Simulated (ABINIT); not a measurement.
Crystal: HfS2.

```
Hf S
1.0
     3.63966    0.00000    0.00000
    -1.81983    3.15204    0.00000
     0.00000    0.00000    6.05556
Hf S
1 2
Direct
  0.00000 0.00000 0.00000
  0.33333 0.66667 0.23605
  0.66667 0.33333 0.76395
```

The cell is a database's computed one.

Base run:

* Program: ABINIT 10.8.3 (patched build)
* Functional: LDA
* Potentials or basis: JTH PAW PBE v2.0
* Cutoff: 653 eV
* k mesh: 8 × 8 × 5
* Occupations: fermi-dirac, width 0.05 eV
* Spin: no spin polarisation

Its results: band gap on the k mesh 1.06 eV, indirect (least direct gap 1.77 eV); pressure -4.1 GPa; largest force 0.233 eV/Å.

Task: After a change of settings the same cell gave: band gap on the k mesh 1.21 eV, indirect (least direct gap 1.92 eV); pressure 1.3 GPa; largest force 0.144 eV/Å. Which change was it?
A. functional from LDA to PW91
B. functional from LDA to AM05
C. functional from LDA to revPBE
D. functional from LDA to PBEsol

Result: A.

PW91 binds less tightly than LDA, so the same cell stands under more pressure.

Caveats: the PAW data sets were made with another functional, which shifts forces and pressure a little; spin-orbit coupling is left out, which moves the levels of the heavy elements; an odd mesh through Γ misses points on the zone boundary, where band edges often lie; this functional lacks dispersion, which binds the layers, so the pressure and a relaxed spacing across them are unreliable (some runs).

Cost: 9 timed runs behind this (inputs of 3 atoms) took 55 to 64 s of wall time each (median 57 s), on one thread of Arm Neoverse V2. Of these: LDA single point, 55 s; PBE single point, 55 s; revPBE single point, 57 s; PW91 single point, 61 s; AM05 single point, 64 s; PBEsol single point, 64 s. Launch command: `abinit run.abi > log 2>&1`. This isn't a like-for-like benchmark. The hosts were shared, so the times are rough.
